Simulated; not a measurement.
**ZrS: a line through a two-coordinate scan**

One table from this session's results is given with a row withheld; the runs are named, their logs left out.

The COD entry's cell or inner coordinates are ideal or old and differ from later refinements, so a difference from it is no clean test against experiment.

Program: an electronic-structure code. Level of theory: DFT PBE, scalar-relativistic, plane waves, PAW. These are calculated values, not measurements.

30 further runs of the same task are left out: 1 for a known fault of the program, 29 set aside as unsound or not needed. Runs told in other sessions of the task aren't counted.

### The starting structure

Symmetry: Fm-3m, No. 225, cubic system. Conventional cell: a = 5.229 Å, b = 5.229 Å, c = 5.229 Å, α = 90.00°, β = 90.00°, γ = 90.00°. Zr (site symmetry m-3m) is surrounded by 6 S at 2.61 Å. S (site symmetry m-3m) is surrounded by 6 Zr at 2.61 Å.

Structure file:

```cif
data_structure
_symmetry_space_group_name_H-M 'Fm-3m'
_symmetry_Int_Tables_number 225
_cell_length_a 5.2290
_cell_length_b 5.2290
_cell_length_c 5.2290
_cell_angle_alpha 90.000
_cell_angle_beta 90.000
_cell_angle_gamma 90.000
_cell_volume 142.97
loop_
_atom_site_label
_atom_site_type_symbol
_atom_site_symmetry_multiplicity
_atom_site_Wyckoff_symbol
_atom_site_fract_x
_atom_site_fract_y
_atom_site_fract_z
_atom_site_occupancy
Zr1 Zr 4 a 0.00000 0.00000 0.00000 1
S1 S 4 b 0.50000 0.00000 0.00000 1
```

This cell was relaxed beforehand with the same method: volume 17.87 Å³/atom, gap on the mesh none (metal).

### What is varied

The energy is mapped over volume and a fixed ferromagnetic moment.

First coordinate, volume per atom: 7 values from 14.65 to 21.09 Å³. Second coordinate, total spin moment of the cell, held fixed: 9 values from 0.000 to 1.000 μB.

Nothing else is relaxed (shape and fractional coordinates fixed). Points are written as (first, second).

The first run:

input.yaml

```yaml
crystal:
  lattice:
    - [0.0, 2.5054282053, 2.5054282053]
    - [2.5054282053, 0.0, 2.5054282053]
    - [2.5054282053, 2.5054282053, 0.0]
  atoms:
    - { symbol: Zr, position: [0.0, 0.0, 0.0], spin: 0.875 }
    - { symbol: S, position: [0.5, 0.5, 0.5] }
basis:
  ecutwfc: 420
kpoints:
  mp_grid: { grid: [16, 16, 16] }
hamiltonian:
  xc: pbe
  pseudopotentials: { kind: paw, paw: { folder: soft_1 } }
scf:
  occupations: { method: gaussian, width: 0.15 }
  lower_state_search: "off"
output:
  forces: true
  stress: true
  eigenvalues: true
  populations: true
magnetization:
  spin_polarized: true
  initial_magnetization: 0.875
  spin_locking: { lock_magnetization: hard }
```

Command:

```sh
$ dft run input.yaml --threads 2 --pin off --max-ram 4096MiB --backend cpu --events-out ev --progress --plain --runs-dir out
```

Among the steps run: The run at (15.73 Å³, 0.875 μB); Point (16.80 Å³, 0.875 μB); Grid point (17.87 Å³, 0.875 μB); The run at (18.94 Å³, 0.875 μB); The run at (20.02 Å³, 0.875 μB); The run at (21.09 Å³, 0.875 μB).

One table of the session follows, with a row left open; its other results are not shown here.

It belongs to the step «The line in numbers». 

```
volume per atom (Å³)  energy (meV/atom)  pressure (GPa)
               14.65                390            43.7
               15.73                164            25.0
               16.80                  ?               ?
               17.87                  0             1.9
               18.94                 12            −5.1
               20.02                 63           −10.1
               21.09                144           −13.7
```

Q: Estimate the row for volume per atom (Å³) = 16.80 from the others.

Worked estimate for «energy (meV/atom)». A straight line through the neighbours (15.73, 164) and (17.87, 0) gives 164 + (0 − 164) × (16.80 − 15.73) / (17.87 − 15.73) = 82; a parabola fitted to 4 rows on both sides gives 43.

As computed: energy (meV/atom): 44; pressure (GPa): 11.6. In «energy (meV/atom)» the line misses by +38 and the parabola by -1.

Energies count from the lowest point of the line. Rows without a step come from runs not printed here or follow by symmetry.

In words: Of the points computed the energy is lowest at 17.87 Å³. A parabola through the lowest point and its two neighbours puts the minimum at 18.180 Å³, with a curvature of about 48 meV/atom per (Å³)². The highest point computed, at 14.65 Å³, lies 390 meV/atom above the lowest.

To keep in mind: Warnings in the runs' records: stress scf threshold loose.

Timing: 8 of the runs behind this (inputs of 2 atoms) needed 8.8 s to 10 min of wall time each (median 11 s), on 2 threads of Arm Neoverse N1. The hosts were shared, so the times are rough. The program was a development build.
